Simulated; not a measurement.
**BaTiO3: 135Ba NMR of the central transition**

Cell: an entry of the Crystallography Open Database (COD), taken as it stands.

```cif
data_structure
_symmetry_space_group_name_H-M 'P 1'
_symmetry_Int_Tables_number 1
_cell_length_a 3.9998
_cell_length_b 3.9998
_cell_length_c 4.0180
_cell_angle_alpha 90.000
_cell_angle_beta 90.000
_cell_angle_gamma 90.000
_cell_volume 64.28
loop_
_atom_site_label
_atom_site_type_symbol
_atom_site_fract_x
_atom_site_fract_y
_atom_site_fract_z
_atom_site_occupancy
Ba1 Ba 0.00000 0.00000 0.00000 1
Ti2 Ti 0.50000 0.50000 0.48200 1
O3 O 0.50000 0.50000 0.01600 1
O4 O 0.50000 0.00000 0.51500 1
O5 O 0.00000 0.50000 0.51500 1
```

Atoms are numbered from 1 in the order listed; like atoms form one site, named after its first atom.

The numbers come from a DFT calculation (PBE, plane waves and PAW, scalar-relativistic, 420 eV cutoff, Γ-centred 8×8×8 k-points, Fermi–Dirac smearing 0.02 eV).

135Ba has I = 3/2 and Q = 153.0 mb (Pyykkö 2018); at 16.4 T its Larmor frequency is ν₀ = 69.8 MHz (from the bare nuclear moment; shielding lowers the observed one by a per cent or two). Only the quadrupole interaction is simulated: positions count from each site's isotropic chemical shift, and J coupling is left out, as are shift anisotropy and dipolar coupling, which fast spinning averages.

Task: What does the 135Ba spectrum (fast magic-angle spinning) show for each site?

Result: 

| site | first shell | C_Q (MHz) | η | P_Q (MHz) | δ_QIS (ppm) | breadth (kHz) |
| --- | --- | --- | --- | --- | --- | --- |
| Ba | 12 O at 2.79–2.88 Å | -1.70 | 0.00 | 1.70 | -14.7 | 2.21 |

δ_QIS = −(ν_Q²/30ν₀²)[I(I+1) − 3/4](1 + η²/3) × 10⁶ ppm with ν_Q = 3|C_Q|/[2I(2I−1)]; it falls as 1/B₀² in ppm, and the breadth as 1/B₀ in kHz.

An axis of threefold or higher order runs through Ba, so V_zz lies along it and η is zero.

The largest force is 0.4 eV/Å, so the atoms aren't at the calculated equilibrium and relaxing them would move these values. Without spin–orbit coupling (the program notes it for Ba) the gradients can shift by some per cent, and by up to a factor of two, as the program warns.

Timing: the run behind this (5 atoms in its input) took 13 s on one thread of Intel Xeon Platinum 8488C (Sapphire Rapids), with a peak memory of 0.55 GiB. The command was `dft run input.yaml --threads 1 --pin off --max-ram 3072MiB --backend cpu --events-out ev --progress --plain --runs-dir out`. The host was shared, and the program was a development build.
